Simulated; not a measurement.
# How much do the gradients of Cd2SnO4 depend on the method?

Cell: a Materials Project structure (computed, not necessarily an observed phase), taken as it stands.

Space group Fd-3m:1 (No. 227); a = 9.3318 Å.

```
site  Wyckoff  site symmetry       x       y       z
  Cd      16d           .-3m  0.1250  0.3750  0.8750
  Sn       8a           -43m  0.5000  0.5000  0.0000
   O      32e            .3m  0.3758  0.6242  0.1242
```

One atom of each set is listed; the run and its k-mesh use a cell of 14 atoms with edges of 6.60, 6.60, 6.60 Å.

First run. Level of theory: DFT, PBE, plane waves and PAW, scalar-relativistic, 420 eV cutoff, Γ-centred 5×5×5 k-points, Fermi–Dirac smearing 0.02 eV.

```json
{"site": "Cd", "V_zz (10²¹ V/m²)": "4.97", "η": "0.00"}
{"site": "O", "V_zz (10²¹ V/m²)": "10.29", "η": "0.00"}
```

Second run. The same atoms and settings, except that the functional is r2SCAN and the cutoff is 500 eV.

(1) What does the second run give?

Answers

(1) 

```
site   V_zz     η  change of V_zz
  Cd   5.14  0.00           +0.17
   O  10.25  0.00           -0.04
```

The largest change of V_zz is on Cd, from 4.97 to 5.14. In per cent, |V_zz| changes by +3 on Cd, 0 on O (all sites that start above 0.5). Sites without a gradient aren't listed.

Without spin–orbit coupling (the program notes it for Cd and Sn) the gradients can shift by some per cent, and by up to a factor of two, as the program warns.
For the first run: With a gap of 0.12 eV under a smearing of 0.02 eV the band edges are partly filled, so small gradients can hang on the smearing and the k-mesh.
For the second run: At this cell the r2SCAN pressure is -6 GPa, so with r2SCAN the cell would shrink if it were relaxed. The entry's cell may itself be off.

Timing: of two timed runs behind this (inputs of 14 atoms), the shorter took 17 s of wall time and the longer 32 s, on one thread of Intel Xeon Platinum 8259CL (Skylake/Cascade Lake). Launch command: `dft run input.yaml --threads 1 --pin off --max-ram 2560MiB --backend cpu --events-out ev --progress --plain --runs-dir out`. The hosts were shared with other jobs. The program was a development build.
